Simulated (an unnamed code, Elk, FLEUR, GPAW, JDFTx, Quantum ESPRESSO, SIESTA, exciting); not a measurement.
# LiCl: programs and potentials compared

```
Cl Li
1.0
     0.00000    2.56477    2.56477
     2.56477    0.00000    2.56477
     2.56477    2.56477    0.00000
Cl Li
1 1
Direct
  0.50000 0.50000 0.50000
  0.00000 0.00000 0.00000
```

Alike in all runs: task band structure; functional LDA; k mesh 9 × 9 × 9; occupations fermi-dirac, width 0.05 eV; no spin polarisation; no spin-orbit coupling. LDA stands for any of its common fits. Pressure is positive in compression and, in plane waves, holds the error of the finite cutoff. Gaps are the smaller of the mesh's and the band path's.

| program and potentials | plane-wave cutoff (eV) | notes | band gap (eV) | pressure (GPa) |
| --- | --- | --- | --- | --- |
| SIESTA, files PseudoDojo sr-lda-0.4.1-standard, DZP (energy shift 0.003 Ry; two zetas on semicore shells) | - | atomic basis; 5 valence electrons an atom on average | 6.23 | -2.88 |
| Elk, all-electron APW+lo | - | - | 5.99 | - |
| JDFTx, PseudoDojo-SR-LDA-0.4.1-standard with smoothed tails | 1007 | 5 valence electrons an atom on average | 5.99 | - |
| GPAW, the program's PAW data sets (release 1.2.1) made for this functional | 800 | 4 valence electrons an atom on average | 5.98 | -2.84 |
| exciting, all-electron LAPW+lo, shipped species files, valence relativity zora | - | - | 5.99 | - |
| FLEUR, all-electron, FLAPW | - | - | 5.99 | - |
| unnamed code, all-electron LAPW, scalar-relativistic | - | - | 5.98 | -3.22 |
| Quantum ESPRESSO, PseudoDojo 0.4.1 SR LDA standard | 1007 | 5 valence electrons an atom on average | 5.98 | -3.25 |

The band gap spans 5.98 (GPAW, the program's PAW data sets (release 1.2.1) made for this functional) to 6.23 eV (SIESTA, files PseudoDojo sr-lda-0.4.1-standard, DZP (energy shift 0.003 Ry; two zetas on semicore shells)), with all-electron results at 5.98 to 5.99. The pressure spans -3.25 (Quantum ESPRESSO, PseudoDojo 0.4.1 SR LDA standard) to -2.84 GPa (GPAW, the program's PAW data sets (release 1.2.1) made for this functional), with all-electron results at -3.22. The paths' points differ, which is worth about 0.01 eV. Rows in atomic bases carry the error of their basis and grid, which can be large.

The functional is the same throughout but for its coding, so the spread measures potentials, basis and numerics; runs on potential files found faulty are left out.

Cost (inputs of 2 atoms): LDA band structure in the unnamed code, 2.8 s on one thread. The hosts were shared, so the times are rough. The unnamed code was a development build. Quantum ESPRESSO was version 7.5.
